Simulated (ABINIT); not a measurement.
Crystal: LaGe3Rh.

```
La Rh Ge
1.0
    -2.21609    2.21609    5.05065
     2.21609   -2.21609    5.05065
     2.21609    2.21609   -5.05065
La Rh Ge
1 1 3
Direct
  0.57868 0.57868 0.00000
  0.23888 0.23888 0.00000
  0.00038 0.00038 0.00000
  0.84193 0.34193 0.50000
  0.34193 0.84193 0.50000
```

The cell is a database's computed one.

Program: ABINIT 10.8.3 (patched build). Alike in all runs: task single point; no spin polarisation; cell as given; smearing fermi-dirac 0.05 eV; the mesh is coarse, so values aren't converged.

**Question.** Order these runs on this cell by their pressure, lowest first.
A. level PBEsol; potentials or basis JTH PAW PBE v2.0; k mesh 4 × 4 × 4; cutoff (eV) 599; fine-grid cutoff 1197.3 eV
B. level LDA; potentials or basis JTH PAW LDA v2.0; k mesh 4 × 4 × 4; cutoff (eV) 680; fine-grid cutoff 1278.94 eV
C. level PBE; potentials or basis JTH PAW PBE v2.0; k mesh 5 × 5 × 5; cutoff (eV) 599; fine-grid cutoff 1197.3 eV

**Answer.** B (-5.1 GPa), A (-2.8 GPa), C (1.9 GPa).

Caveats: all runs use coarse meshes; the PAW data sets were made with another functional, which shifts forces and pressure a little (some runs).

Wall times with 5 atoms in the input: PBEsol single point, 5.5 min; PBE single point, 6.8 min; LDA single point, 7.4 min. They ran on one thread of Intel Xeon at 2.7 GHz. Launch command: `abinit run.abi > log 2>&1`. Each time covers all that its run computed. The hosts were shared with other jobs.
